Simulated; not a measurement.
The system is PtS.

```
Pt S
1.0
     3.49446    0.00000    0.00000
     0.00000    3.49446    0.00000
     0.00000    0.00000    6.11629
Pt S
2 2
Direct
  0.00000 0.50000 0.00000
  0.50000 0.00000 0.50000
  0.00000 0.00000 0.25000
  0.00000 0.00000 0.75000
```

The cell comes from a database or a generator and needn't be the stable form of this composition.

- Program: an electronic-structure code
- Task: relaxation of cell and atoms
- Functional: PBEsol
- Dispersion: D3(BJ)
- Potentials or basis: built-in PAW
- Cutoff: 420 eV (not typed: the program's choice for these potentials)
- k mesh: 8 × 8 × 5
- Occupations: fermi-dirac, width 0.05 eV
- Spin: no spin polarisation

At the start: volume 18.67 Å³/atom.

Q: How do energy, volume and symmetry change on relaxing?

A: It ends after 5 steps and the volume is 17.83 Å³/atom (-4.5 %); space group P4_2/mmc (No. 131, to 0.05 Å).

Step by step:
```tsv
step	energy change (eV)	largest force (eV/Å)	volume (Å³)
1	0.0000	0.0000	74.69
2	-0.0691	0.0000	70.89
3	-0.0702	0.0000	71.37
4	-0.0703	0.0000	71.33
5	-0.0694	0.0000	71.33
```

Final structure:
```
CELL_PARAMETERS angstrom
3.42855 0.00000 0.00000
0.00000 3.42855 0.00000
0.00000 0.00000 6.06837
ATOMIC_POSITIONS crystal
Pt 0.00000 0.50000 0.00000
Pt 0.50000 0.00000 0.50000
S 0.00000 0.00000 0.25000
S 0.00000 0.00000 0.75000
```

Caveat: the plane-wave basis is chosen anew once the cell has moved, so the energies of steps on either side of that aren't comparable; the PAW data sets come from PBE, with cores solved anew for the run's functional, which leaves a small shift of forces and pressure.

A run of the PBEsol+D3(BJ) cell relaxation behind this (4 atoms in its input) needed 18 s of wall time on one thread of Intel Xeon at 2.3 GHz, with a peak memory of 0.42 GiB. Command: `dft run input.yaml --threads 1 --pin off --max-ram 3584MiB --backend cpu --events-out ev --progress --plain --runs-dir out`. The host was shared with other jobs. The program was a development build.
